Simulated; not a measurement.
# Ti2Cd (I4/mmm): settings compared

The runs below take Ti2Cd through relaxation of cell and atoms, with LDA, PBE, PBEsol, RPBE.

All numbers are computed with an electronic-structure code; they aren't measurements. Logs are shortened: lines on timing, memory, paths and dates and some standing lists are left out, and cuts for length are marked.

### 1 Starting point

Symmetry: I4/mmm, No. 139, tetragonal system. The conventional cell has a = 2.865 Å, b = 2.865 Å, c = 13.420 Å, α = 90.00°, β = 90.00°, γ = 90.00°. Around Cd (site symmetry 4/mmm) lie 4 Cd at 2.87 Å and 8 Ti at 3.11 Å. Around Ti (site symmetry 4mm) lie 8 Ti at 2.84 to 2.87 Å and 4 Cd at 3.11 Å.

### 2 Relaxation of cell and atoms, LDA

input.yaml reads:

```yaml
crystal:
  lattice:
    - [-1.4325, 1.4325, 6.71]
    - [1.4325, -1.4325, 6.71]
    - [1.4325, 1.4325, -6.71]
  atoms:
    - { symbol: Cd, position: [0.0, 0.0, 0.0] }
    - { symbol: Ti, position: [0.676, 0.676, 0.0] }
    - { symbol: Ti, position: [0.324, 0.324, 0.0] }
hamiltonian:
  xc: lda
  pseudopotentials: { kind: paw }
kpoints:
  mp_grid: { grid: [13, 13, 13] }
scf:
  occupations: { method: fermi_dirac, width: 0.05 }
output:
  forces: true
  stress: true
  eigenvalues: true
  write_density: true
  write_potential: true
  elf: true
  volumetric_format: npy
relax:
  f_tol: 0.01
  max_steps: 40
  cell: { stress_tol: 0.05 }
```

Potentials or basis: built-in PAW.

Run with:

```console
$ dft run input.yaml --threads 2 --pin off --max-ram 5632MiB --backend cpu --events-out ev --progress --plain --runs-dir out
```

The log of the run:

```text
Warning: RAYON_NUM_THREADS=2 ignored (pool sized by the plan → 2); use --threads N
basis.fft_grid_basis auto: the FFT boxes are laid along the combinations [[1, -1, 0], [0, 1, 0], [1, 0, 1]] of the cell's own vectors, 4.052, 7.009 and 2.865 Å long. The dense box has 30×48×20 points. Along the cell's own vectors, as sized, it would have 48×48×48, 3.84 times as many. Of the 16 symmetry operations that the crystal satisfies within crystal.symmetry.tolerance (time reversal apart; of a slab, those that keep its plane) the dense box along the cell's own vectors carries 16, and the one as laid loses 14 of those. basis.fft_grid_basis: typed keeps the cell's own vectors: state it where this run's energies or levels are differenced outside the engine with another run's, or held beside a run that keeps those vectors. Those combinations have planes normal to reciprocal vector 3, as the cell's own vectors have. Each planar average written beside output.write_density, output.write_potential has a row for each plane of the box: 20. The volumetric files lie along those combinations, not along the cell's own vectors: a cube or XSF file states them, and fields.json those of NumPy files.
Engine: dft, aarch64-unknown-linux-gnu
Pseudopotentials: kind: paw
Pseudopotential: Cd, paw, valence charge 20, recommended cutoff 420 eV (normal), Cd.paw
Pseudopotential: Ti, paw, valence charge 12, recommended cutoff 420 eV (normal), Ti.paw
Functional definition: SPW92
  exchange = slater_x
  correlation = pw_c
Crystal: 3 atoms, lattice volume = 55.077 Å³
Basis set: ecut = 420 eV, 1099 PW (Γ), FFT grids on a1−a2, a2, a1+a3
Bands: 27, of which v1, the nominal top of the filled ones, is band 22 counted from 1 (21 counted from 0)
Symmetry: 16 space group operations
Space group: I4/mmm (ITA 139), of the structure as read, at distance tolerance 3.8e-5 Å
k-points: 196 of 2197
Non-local potential: Cd, projectors of the file, l = 0: 3, l = 1: 2, l = 2: 2, l = 3: 1
Non-local potential: Ti, projectors of the file, l = 0: 3, l = 1: 2, l = 2: 3, l = 3: 1
PAW form: soft (Blöchl's): semilocal exchange-correlation on the pseudo side does not see the compensation charge
PAW frozen core: Cd, regenerated for the run's functional, and the local potential with it (the file was generated under x = pbe(κ = 0.804, μ = 0.2195149727645171), c = pbe(β = 0.06672455060314922))
PAW frozen core: Ti, regenerated for the run's functional, and the local potential with it (the file was generated under x = pbe(κ = 0.804, μ = 0.2195149727645171), c = pbe(β = 0.06672455060314922))
PAW one-centre angular grid: Cd, 590 points (default); XC on 64 Gauss nodes
PAW one-centre angular grid: Ti, 590 points (default); XC on 64 Gauss nodes
Initial density: superposition of atomic densities (neutral atoms: chi_scale 0, normalization atom), corrected by the library's trained network
Initial wavefunctions: pseudopotential atomic-orbital guess
Functional: x = slater, c = lda
SCF iter   1: F=—  HF=-13018.744070 eV  |F-HF|=—  |Δ(HF+E_count)|=         —  Δρ=9.22e-3  dr2=3.19e-2  ethr=1.77e-3  ⟨swp⟩=3.7  Hψ=17833  notcnv=0
preconditioner: auto → Kerker (q_TF=auto, 2.628 Å⁻¹)  [metal: Δε(μ)=0.001 eV  Ē_g=6.493 eV  σ=0.050 eV  W_gap=0.01  n_scr=20 (ndim 8)  ℏωp=22.4 eV  f_vac=0.000  D(μ)=2.47/eV (n_scr^D=22)]
SCF iter   2: F=—  HF=-13018.737134 eV  |F-HF|=—  |Δ(HF+E_count)|=   6.94e-3  Δρ=3.74e-3  dr2=4.75e-3  ethr=7.25e-5  ⟨swp⟩=2.0  Hψ=9798  notcnv=0  defer=2
SCF iter   3: F=—  HF=-13018.736666 eV  |F-HF|=—  |Δ(HF+E_count)|=   4.68e-4  Δρ=1.18e-3  dr2=5.88e-4  ethr=1.08e-5  ⟨swp⟩=2.0  Hψ=6395  notcnv=0  defer=2
SCF iter   4: F=—  HF=-13018.736680 eV  |F-HF|=—  |Δ(HF+E_count)|=   1.38e-5  Δρ=1.56e-4  dr2=1.96e-5  ethr=1.34e-6  ⟨swp⟩=2.0  Hψ=5915  notcnv=0  defer=2
SCF iter   5: F=—  HF=-13018.736671 eV  |F-HF|=—  |Δ(HF+E_count)|=   9.47e-6  Δρ=4.75e-5  dr2=2.04e-6  ethr=4.46e-8  ⟨swp⟩=2.1  Hψ=7043  notcnv=0  defer=2
SCF iter   6: F=—  HF=-13018.736670 eV  |F-HF|=—  |Δ(HF+E_count)|=   3.54e-7  Δρ=1.56e-5  dr2=1.43e-7  ethr=4.64e-9  ⟨swp⟩=2.0  Hψ=6952  notcnv=0  defer=2
SCF iter   7: F=-13018.736670 eV  HF=-13018.736670 eV  |F-HF|=4.25e-9  |Δ(HF+E_count)|=   3.50e-8  Δρ=2.96e-6  dr2=7.07e-9  ethr=2.27e-10  ⟨swp⟩=6.8  Hψ=26450  notcnv=0
SCF 1 converged in 7 iterations: F = -13018.736670 eV  dr2 = 7.07e-9
relax step   1: F+E_penalty+E_count = -13018.73667013 eV  Δ(F+E_penalty+E_count) = +0.000e0 eV  max|allowed force component| = 2.672e-1 eV/Å  Δτ_max = 0.0000 Å  P = -8.155 GPa  Ω = 55.077 Å³  (7 SCF iters, dr2 threshold 1.00e-7 eV, accepted)
[... 9 lines left out ...]
relax step   4: F+E_penalty+E_count = -13018.85368528 eV  Δ(F+E_penalty+E_count) = -1.217e-3 eV  max|allowed force component| = 1.940e-3 eV/Å  Δτ_max = 0.0005 Å  P = -0.087 GPa  Ω = 50.844 Å³  energy of the carried Pulay correction = +8.770e-4 eV  (6 SCF iters, dr2 threshold 3.00e-7 eV, accepted)
[... 12 lines left out ...]
relax step   5: F+E_penalty+E_count = -13018.85372475 eV  Δ(F+E_penalty+E_count) = -3.947e-5 eV  max|allowed force component| = 3.768e-3 eV/Å  Δτ_max = 0.0000 Å  P = +0.001 GPa  Ω = 50.804 Å³  energy of the carried Pulay correction = +8.854e-4 eV  (6 SCF iters, dr2 threshold 4.07e-8 eV, accepted)
[... 10 lines left out ...]
relax step   6: F+E_penalty+E_count = -13018.85307041 eV  Δ(F+E_penalty+E_count) = +6.543e-4 eV  max|allowed force component| = 3.715e-3 eV/Å  Δτ_max = 0.0000 Å  P = -0.012 GPa  Ω = 50.804 Å³  stress off target by 1.56e-2 GPa  SCF on the basis re-selected at this cell (its energy is not comparable with the rows above)  (6 SCF iters)
basis re-selected at this cell: Δ(F+E_penalty+E_count) = +6.543e-4 eV, ΔP = -0.013 GPa vs the last step (what re-selecting the basis moved, of the pressure what is left beyond the Pulay correction that the steps carried, after the strain that the cell walked since its last selection, with what the two solves' SCF thresholds leave and, on support functions, any second-order correction that the steps lacked; it is no measure of the basis error at this ecutwfc). The dense FFT grid was sized anew with the basis: this SCF ran on 27×48×20 points, the steps before it on 30×48×20, so part of this shift can come from that change (see relax.cell in the input reference). This SCF's stress stands 1.56e-2 GPa from its target on what of the cell is left free (relax.cell.stress_tol is 5.00e-2 GPa) and its largest allowed force component is 3.72e-3 eV/Å (relax.f_tol is 1.00e-2 eV/Å): within both
SCF converged after 6 iterations
Free energy (F): -13018.853070 eV
Harris-Foulkes:  -13018.853070 eV  (|F-HF|=7.28e-12)
Internal energy: -13018.834739 eV  (E = F + TS)
E sigma→0 (E₀):  -13018.843905 eV
Entropy (-TS):   -0.018331 eV (-6.110 meV/atom)
Fermi energy:    15.153771 eV
--- Per-component energies (eV) ---
  E_band       = -644.043250
  E_kinetic    = 1053.740313
  E_local      = -4532.131116  (includes V_loc(G=0)·N_el)
  E_nonlocal   = 62.812357
  E_hartree    = 2060.240862
  E_xc         = -371.715074
  E_vxc        = -468.434968  (∫ρ·V_xc dr)
  E_paw        = -5942.851114  (= ΣΔE_a)
  E_vpaw       = -880.511929  (= ΣTr[D̂ρ^β])
  E_aug_tail   = 0.000204  (compensation charges beyond the density's cutoff)
  E_ewald      = -5350.349640
  E_core_change = 1.418469  (= ΣΔE_core)
  E_smearing   = -0.018331  (= −TS)
  E_closure    = 0.000000  (closes the sum)
  Σ components = -13018.853070   (vs F -13018.853070, Δ=0.00e0)
--- Forces (eV/Å), atoms counted from 1 ---
  atom   1  Cd    -0.00000000     0.00000000     0.00000000
  atom   2  Ti     0.00000000    -0.00000000     0.00371521
  atom   3  Ti     0.00000000     0.00000000    -0.00371521
  max |Σ_I F_I| component: 1.08e-18 eV/Å
--- Stress (GPa, compression-positive) ---
       -0.015640       0.000000       0.000000
        0.000000      -0.015640       0.000000
        0.000000       0.000000      -0.004439
  P = ⅓ Tr σ = -0.0119 GPa (-0.119 kbar)
--- Band table (eV; the first three rows and the last of 196) ---
  k-point 0: bands = ["-87.4482", "-48.5494", "-48.5494", "-48.5223", "-40.9547", "-40.8050", "-17.6912", "-17.2686", "-17.2686", "-17.2003", "-17.0802", "-17.0802", "5.1809", "5.6014", "6.8486", "6.8486", "7.1931", "7.2222", "11.4313", "12.0367", "13.5793", "14.3483", "15.1316", "16.7036", "16.7036", "17.2229", "18.1042"]
[... 3 lines left out ...]
--- Relaxed structure (5 steps of the walk, 5 accepted, 1 SCFs on fresh bases) ---
  F+E_penalty+E_count = -13018.85307041 eV   max|allowed force component| = 3.715e-3 eV/Å   (the final SCF, on the basis selected at the relaxed cell)
  cell:  # Å, volume = 50.8044 Å³
    - [-1.3924163740194149, 1.3924163740194149, 6.550934704560165]
    - [1.3924163740194149, -1.3924163740194149, 6.550934704560165]
    - [1.3924163740194149, 1.3924163740194149, -6.550934704560165]
  atoms:
    - { symbol: Cd, position: [-4.57810157283996e-20, -4.578101572838885e-20, 1.0294086449677758e-32] }
    - { symbol: Ti, position: [0.6758984057520819, 0.6758984057520819, -8.756138020676155e-33] }
    - { symbol: Ti, position: [0.32410159424791823, 0.32410159424791823, -6.683403073134622e-33] }
```

It took 51 s on 2 threads of Arm Neoverse V2, shared host; peak memory 0.52 GiB.

What came out:

| Quantity | Value |
| --- | --- |
| Free energy | -13018.8531 eV |
| Relaxed volume | 16.93 Å³/atom |
| Relaxed cell | a = 6.840 Å, b = 6.840 Å, c = 6.840 Å, α = 156.51°, β = 156.51°, γ = 33.46° |
| Space group after relaxing (to 0.05 Å) | I4/mmm (No. 139) |
| Energy gained by relaxing | 38.8 meV/atom |
| Ionic steps | 6 |
| Pressure after relaxing | 0.0 GPa |
| Largest force after relaxing | 0.004 eV/Å |
| Band gap on the k mesh | none (metal or under the smearing width) |

Forces in eV/Å, atoms in the order of the input:
```
Cd   0.000  0.000  0.000
Ti   0.000  0.000  0.004
Ti   0.000  0.000 -0.004
```

Step by step:
| step | energy change (eV) | largest force (eV/Å) | volume (Å³) |
| --- | --- | --- | --- |
| 1 | 0.0000 | 0.2672 | 55.08 |
| 2 | -0.0431 | 0.4139 | 47.93 |
| 3 | -0.1158 | 0.0191 | 51.20 |
| 4 | -0.1170 | 0.0019 | 50.84 |
| 5 | -0.1171 | 0.0038 | 50.80 |
| 6 | -0.1164 | 0.0037 | 50.80 |

Final structure:
```
Cd Ti
1.0
    -1.39242    1.39242    6.55093
     1.39242   -1.39242    6.55093
     1.39242    1.39242   -6.55093
Cd Ti
1 2
Direct
  0.00000 0.00000 0.00000
  0.67590 0.67590 0.00000
  0.32410 0.32410 0.00000
```

Levels at points of the mesh, in eV from the Fermi level:
```
           k point  band 18  band 19  band 20  band 21  band 22  band 23  band 24  band 25  band 26  band 27
(0.00, 0.00, 0.00)    -7.93    -3.72    -3.12    -1.57    -0.81    -0.02     1.55     1.55     2.07     2.95
```

Caveat: the plane-wave basis is chosen anew once the cell has moved, so the energies of steps on either side of that aren't comparable; the PAW data sets come from PBE, with cores solved anew for the run's functional, which leaves a small shift of forces and pressure.

### 3 Relaxation of cell and atoms, PBE

Edit input.yaml of step 2 so:

```diff
@@ -10,3 +10,3 @@
 hamiltonian:
-  xc: lda
+  xc: pbe
   pseudopotentials: { kind: paw }
@@ -20,6 +20,2 @@
   eigenvalues: true
-  write_density: true
-  write_potential: true
-  elf: true
-  volumetric_format: npy
 relax:
```

Potentials or basis: built-in PAW.

Run with:

```console
$ dft run input.yaml --threads 2 --pin off --max-ram 5632MiB --backend cpu --events-out ev --progress --plain --runs-dir out
```

Run time: 33 s. Hardware: 2 threads of Arm Neoverse V2, shared host; peak memory 0.52 GiB.

It converged, with:

- Free energy: -13254.0258 eV
- Relaxed volume: 18.49 Å³/atom
- Relaxed cell: a = 7.041 Å, b = 7.041 Å, c = 7.041 Å, α = 156.50°, β = 156.50°, γ = 33.48°
- Space group after relaxing (to 0.05 Å): I4/mmm (No. 139)
- Energy gained by relaxing: 1.3 meV/atom
- Ionic steps: 4
- Pressure after relaxing: 0.0 GPa
- Band gap on the k mesh: none (metal or under the smearing width)

Stress tensor (GPa, compression positive):
```
-0.03  0.00  0.00
 0.00 -0.03  0.00
 0.00  0.00  0.04
```

Step by step:
```tsv
step	energy change (eV)	largest force (eV/Å)	volume (Å³)
1	0.0000	0.1896	55.08
2	-0.0037	0.0067	55.48
3	-0.0038	0.0013	55.46
4	-0.0039	0.0013	55.46
```

Final structure:
```xyz
3
Lattice="-1.4339 1.4339 6.7430 1.4339 -1.4339 6.7430 1.4339 1.4339 -6.7430" Properties=species:S:1:pos:R:3 pbc="T T T"
Cd    0.0000    0.0000    0.0000
Ti    0.0000    0.0000    9.1358
Ti    0.0000    0.0000    4.3501
```

Levels at points of the mesh, in eV from the Fermi level:
```csv
k point,band 19,band 20,band 21,band 22,band 23,band 24,band 25,band 26
"(0.00, 0.00, 0.00)",-3.59,-3.25,-1.46,-0.75,0.04,1.35,1.35,1.98
```

Caveat: the plane-wave basis is chosen anew once the cell has moved, so the energies of steps on either side of that aren't comparable.

### 4 Relaxation of cell and atoms, PBEsol

Edit input.yaml of step 3 so:

```diff
@@ -10,3 +10,3 @@
 hamiltonian:
-  xc: pbe
+  xc: pbesol
   pseudopotentials: { kind: paw }
```

Run with:

```console
$ dft run input.yaml --threads 2 --pin off --max-ram 5632MiB --backend cpu --events-out ev --progress --plain --runs-dir out
```

It took 40 s on 2 threads of Arm Neoverse V2, shared host; peak memory 0.52 GiB.

Results (log left out):

* Free energy: -13132.1697 eV
* Relaxed volume: 17.61 Å³/atom
* Relaxed cell: a = 6.922 Å, b = 6.922 Å, c = 6.922 Å, α = 156.47°, β = 156.47°, γ = 33.52°
* Space group after relaxing (to 0.05 Å): I4/mmm (No. 139)
* Energy gained by relaxing: 10.9 meV/atom
* Ionic steps: 5
* Pressure after relaxing: 0.0 GPa
* Band gap on the k mesh: none (metal or under the smearing width)

The path:
```
step  energy change (eV)  largest force (eV/Å)  volume (Å³)
   1              0.0000                0.2110        55.08
   2             -0.0328                0.0179        52.98
   3             -0.0331                0.0012        52.80
   4             -0.0331                0.0007        52.82
   5             -0.0327                0.0006        52.82
```

Final structure:
```yaml
crystal:
  lattice:
    - [-1.41150, 1.41150, 6.62754]
    - [1.41150, -1.41150, 6.62754]
    - [1.41150, 1.41150, -6.62754]
  atoms:
    - { symbol: Cd, position: [0.00000, 0.00000, 0.00000] }
    - { symbol: Ti, position: [0.67640, 0.67640, 0.00000] }
    - { symbol: Ti, position: [0.32360, 0.32360, 0.00000] }
```

Levels at points of the mesh, in eV from the Fermi level:
| k point | band 19 | band 20 | band 21 | band 22 | band 23 | band 24 | band 25 | band 26 |
| --- | --- | --- | --- | --- | --- | --- | --- | --- |
| (0.00, 0.00, 0.00) | -3.69 | -3.20 | -1.51 | -0.76 | 0.02 | 1.48 | 1.48 | 2.04 |

Caveat: the plane-wave basis is chosen anew once the cell has moved, so the energies of steps on either side of that aren't comparable; the PAW data sets come from PBE, with cores solved anew for the run's functional, which leaves a small shift of forces and pressure.

### 5 Relaxation of cell and atoms, RPBE

Edit input.yaml of step 4 so:

```diff
@@ -10,3 +10,3 @@
 hamiltonian:
-  xc: pbesol
+  xc: rpbe
   pseudopotentials: { kind: paw }
```

Run with:

```console
$ dft run input.yaml --threads 2 --pin off --max-ram 5632MiB --backend cpu --events-out ev --progress --plain --runs-dir out
```

It took 32 s on 2 threads of Arm Neoverse V2, shared host; peak memory 0.53 GiB.

The run converged. Its results:

| Item | Value |
| --- | --- |
| Free energy | -13270.9603 eV |
| Relaxed volume | 19.12 Å³/atom |
| Relaxed cell | a = 7.131 Å, b = 7.131 Å, c = 7.131 Å, α = 156.55°, β = 156.55°, γ = 33.40° |
| Space group after relaxing (to 0.05 Å) | I4/mmm (No. 139) |
| Energy gained by relaxing | 9.0 meV/atom |
| Ionic steps | 5 |
| Pressure after relaxing | 0.0 GPa |
| Band gap on the k mesh | none (metal or under the smearing width) |

Step by step:
```tsv
step	energy change (eV)	largest force (eV/Å)	volume (Å³)
1	0.0000	0.1657	55.08
2	-0.0053	0.1429	59.50
3	-0.0264	0.0033	57.55
4	-0.0266	0.0016	57.35
5	-0.0271	0.0017	57.35
```

Final structure:
```
Cd Ti
1.0
    -1.44884    1.44884    6.83032
     1.44884   -1.44884    6.83032
     1.44884    1.44884   -6.83032
Cd Ti
1 2
Direct
  0.00000 0.00000 0.00000
  0.67811 0.67811 0.00000
  0.32189 0.32189 0.00000
```

Levels at points of the mesh, in eV from the Fermi level:
| k point | band 20 | band 21 | band 22 | band 23 | band 24 | band 25 |
| --- | --- | --- | --- | --- | --- | --- |
| (0.00, 0.00, 0.00) | -3.30 | -1.43 | -0.74 | 0.06 | 1.28 | 1.28 |

Caveat: the plane-wave basis is chosen anew once the cell has moved, so the energies of steps on either side of that aren't comparable; the PAW data sets come from PBE, with cores solved anew for the run's functional, which leaves a small shift of forces and pressure.

### 6 The runs side by side

| level | gap on the mesh (eV) | pressure (GPa) | relaxed volume (Å³/atom) |
| --- | --- | --- | --- |
| LDA | none | 0.0 | 16.93 |
| PBE | none | 0.0 | 18.49 |
| PBEsol | none | 0.0 | 17.61 |
| RPBE | none | 0.0 | 19.12 |

Alike in all rows: task relaxation of cell and atoms; potentials or basis built-in PAW; no spin polarisation; cell relaxed; k mesh 13 × 13 × 13; cutoff (eV) 420; smearing fermi-dirac 0.05 eV.

Caveats: the plane-wave basis is chosen anew once the cell has moved, so the energies of steps on either side of that aren't comparable; the PAW data sets come from PBE, with cores solved anew for the run's functional, which leaves a small shift of forces and pressure (some runs).

Total energies depend on the potentials used, so only differences within one code and one set of settings carry meaning.
